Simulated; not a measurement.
**NbW under changes of volume**

One of the cells (16.911 Å³/atom); the others are scaled copies at fixed shape and fractional positions:

```xyz
2
Lattice="1.6174 -2.2736 0.0000 1.6174 2.2736 0.0000 0.0000 0.0000 4.5985" Properties=species:S:1:pos:R:3 pbc="T T T"
W     1.6174    0.0000    2.2992
Nb    0.0000    0.0000    0.0000
```

The cell comes from a database or a generator and needn't be the stable form of this composition.

* Program: an electronic-structure code
* Functional: LDA
* Potentials or basis: built-in PAW
* Cutoff: 420 eV (not typed: the program's choice for these potentials)
* k mesh: 10 × 10 × 6
* Occupations: fermi-dirac, width 0.05 eV
* Spin: no spin polarisation

| volume (Å³/atom) | energy over the lowest point (meV/atom) | pressure (GPa) |
| --- | --- | --- |
| 15.896 | ? | ? |
| 16.234 | 0.00 | -1.9 |
| 16.572 | 9.38 | -6.9 |
| 16.911 | 28.88 | -11.4 |
| 17.249 | 57.45 | -15.5 |
| 17.587 | 94.15 | -19.1 |
| 17.925 | 138.12 | -22.4 |

Q: What does the run at 15.896 Å³/atom give?

A: Energy over the lowest point 1.88 meV/atom; pressure 3.7 GPa.

Worked out: A Birch-Murnaghan fit of order 3 (a polynomial in V^(-2/3)) to the other rows has its minimum at 16.12 Å³/atom, just outside them, with B0 = V·E''(V) = 264 GPa and B' = 4.2 at fixed shape and positions, which overstates the stiffness. It gives 1.91 meV/atom at 15.896 Å³/atom, against the run's 1.88, and -dE/dV = 3.8 GPa, against 3.7.

Energies are extrapolated to zero smearing.

Caveats: the PAW data sets come from PBE, with cores solved anew for the run's functional, which leaves a small shift of forces and pressure.

Cost: 7 timed runs behind this (LDA single point; inputs of 2 atoms) took 2.8 to 4.1 s of wall time each (median 4 s), on one thread of Intel Xeon at 2.3 GHz. Launch command: `dft run input.yaml --threads 1 --pin off --max-ram 3584MiB --backend cpu --events-out ev --progress --plain --runs-dir out`. The hosts were shared with other jobs. The program was a development build.
